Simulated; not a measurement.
NaMgAs: do energies and stresses tell the same story?

Theory: DFT PBE, scalar-relativistic, plane waves, PAW.

Settings: cutoff 420 eV, Γ-centred mesh 6×6×4 on the computed 6-atom cell, Gaussian smearing of 0.02 eV; no spin polarisation.

Relaxed cell: P4/nmm, a = 4.421 Å, b = 4.421 Å, c = 7.186 Å, α = 90.00°, β = 90.00°, γ = 90.00°, 6 atoms in the primitive cell. Whether it is the stable form of this composition wasn't checked.

Energies at zero smearing and pressures from the stress tensor, at volumes with shape and atoms relaxed:
```csv
V (Å³/atom),E − E(first) (meV/atom),P (GPa)
20.597,0.00,5.56
21.299,-20.47,3.83
22.001,-33.92,2.35
22.703,-41.38,1.09
23.405,-43.70,0.00
24.107,-41.63,-0.92
24.810,-35.81,-1.72
25.746,-23.13,-2.59
```

Q: Check P = −dE/dV between neighbouring volumes, and get the bulk modulus from the pressures alone.

A: With 1 eV/Å³ = 160.2 GPa:
```tsv
middle V (Å³/atom)	−ΔE/ΔV (GPa)	mean P (GPa)
20.948	4.671	4.695
21.650	3.069	3.089
22.352	1.700	1.717
23.054	0.530	0.544
23.756	-0.472	-0.460
24.459	-1.329	-1.319
25.278	-2.169	-2.154
```

The two differ by 0.02 GPa at most. The mean of two end pressures misses the average over a step by about ΔV² P″/12, up to 0.02 GPa here; with that taken off 0.00 GPa remains. Around V = 23.405 Å³/atom, the two neighbours give B = −V ΔP/ΔV = 23.405 × 2.01 / 1.404 = 33.5 GPa, against B0 = 33.3 GPa from the Birch–Murnaghan fit of the energies.

Cost: 9 runs of about 6.8 core-minutes in all, on Arm Neoverse V1 (shared hosts).